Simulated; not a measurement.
Spin spirals in CrCuSe2 (R3m)

Geometry: a structure as deposited in COD; nothing is relaxed.

Settings: LDA, 8×8×8 k mesh, Fermi–Dirac smearing of 0.05 eV. PAW means the program on its default frozen-core files. Site moments are integrated in spheres about the atoms.

Input of the first run:

```yaml
crystal:
  lattice:
    - [1.838, 1.0611697948, 6.4566666667]
    - [-1.838, 1.0611697948, 6.4566666667]
    - [0.0, -2.1223395895, 6.4566666667]
  atoms:
    - { symbol: Cr, position: [0.0, 0.0, 0.0], spin: 2.8, spin_axis: [1.0, 0.0, 0.0] }
    - { symbol: Cu, position: [0.144, 0.144, 0.144] }
    - { symbol: Se, position: [0.261, 0.261, 0.261] }
    - { symbol: Se, position: [0.739, 0.739, 0.739] }
magnetization:
  noncollinear: true
  spin_spiral: { q: [0.0, 0.0, 0.0] }
kpoints:
  mp_grid: { grid: [8, 8, 8] }
scf:
  occupations: { method: fermi_dirac, width: 0.05 }
  lower_state_search: "off"
hamiltonian:
  xc: lda
  pseudopotentials: { kind: paw }
output:
  eigenvalues: false
```

Command: `dft run input.yaml --threads 2 --pin off --max-ram 6144MiB --backend cpu --events-out ev --progress --plain --runs-dir out`

The input for «spiral at 1 of the way from Γ to L» by PAW differs from it in these lines, output keys apart:

```diff
-  spin_spiral: { q: [0.0, 0.0, 0.0] }
+  spin_spiral: { q: [0.0, -0.5, 0.0] }
```

Flat spirals without spin–orbit coupling: moments start in the xy plane and turn about z by q·R from cell to cell, and their directions inside a cell are free. q runs from Γ to L = (0.000, -0.500, 0.000) in reciprocal cell vectors. Energies count from each method's run at q = 0. Each q is a vector of the k mesh, and the mesh is shifted by q/2 where needed, so that both spin components are sampled on the same points as at q = 0.

**Question.** Where along the line is the energy lowest?

**Answer.** The lowest point lies at 0.500 of the way, 4.4 meV/cell under q = 0, so a modulated state wins along this line.
```csv
fraction of Γ–L,|q| (1/Å),ΔF PAW (meV/cell),"largest moment, PAW (μB)"
0.000,0.000,0.0,2.77
0.250,0.250,-3.4,2.74
0.500,0.500,-4.4,2.70
0.750,0.750,+2.2,2.66
1.000,1.000,+7.3,2.65
```

**Question.** A further pair of PAW runs: cone of 15 degrees at 1 of the way from Γ to L (directions held, energy taken at the target), against the same at q = 0. What is the energy difference?

**Answer.** +0.1 meV/cell, with a largest moment of 2.76 μB.

The PAW files were made with PBE; the program remakes their cores once for the run's functional and then keeps them frozen. The runs typed with the search for lower states off end where their start leads. None of this fixes the real material's magnetic order: only patterns that fit the cell were computed, at zero temperature, with a functional that can overstate moments.

Timing: 7 timed runs behind this (inputs of 4 atoms) needed 93 s to 15 min of wall time each (median 3.8 min), on 2 threads of Arm Neoverse V2. The hosts were shared with other jobs. The program was a development build.
